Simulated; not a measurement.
## H₂O on several surfaces: where does it stick?

Plane-wave DFT, PBE+D3(BJ), scalar-relativistic PAW potentials, cutoff 420 eV, no spin-orbit coupling; no spin polarisation. One H₂O on the relaxed slab of each surface, relaxed from 2 to 3 starts; the lowest end is kept. E_ads counts from the clean slab and the free molecule, negative is bound, no zero-point or thermal terms.

```csv
surface,area per molecule (Å²),slab thickness (Å)
"GaP (F-43m)(110), top plane GaP",42,5.8
"Ir (Fm-3m)(111), top plane Ir",26,4.4
"TiO₂ (I4_1/amd)(101), top plane O",39,5.9
"ZnO (P6_3mc)(100), top plane ZnO",34,6.6
```

Problem. Order the surfaces by binding, and say what becomes of the molecule.

Solution.
| surface | E_ads (eV) | ends as | lowest atom over the slab (Å) |
| --- | --- | --- | --- |
| ZnO (P6_3mc)(100), top plane ZnO | -1.15 | one piece | 1.02 |
| TiO₂ (I4_1/amd)(101), top plane O | -0.97 | one piece | 1.10 |
| GaP (F-43m)(110), top plane GaP | -0.80 | one piece | 0.88 |
| Ir (Fm-3m)(111), top plane Ir | -0.51 | one piece | 2.35 |

Problem. What does that mean for selective growth or etching at 600 K?

Solution. Where it stays in one piece the residence time is τ = 10⁻¹³ s × exp(−E_ads/k_BT): ZnO (P6_3mc)(100), top plane ZnO 10^-3 s, TiO₂ (I4_1/amd)(101), top plane O 10^-5 s, GaP (F-43m)(110), top plane GaP 10^-6 s, Ir (Fm-3m)(111), top plane Ir 10^-9 s. The spread of 0.64 eV between the strongest and the weakest surface is 12 k_BT, which favours ZnO (P6_3mc)(100), top plane ZnO. Selectivity in a process also hangs on barriers, coverage, defects and the groups that really cover the surface; few starts were tried, so lower ends can exist.

Spin-orbit coupling, left out, matters for the members with heavy elements. Slabs are thin, meshes coarse (errors of a tenth or two of an eV), and their faces ideal or simply closed, not reconstructed as in a reactor.

Cost: about 370 core-minutes for the runs cited, on Arm Neoverse V2, Intel Xeon Platinum 8259CL (Skylake/Cascade Lake) (shared hosts).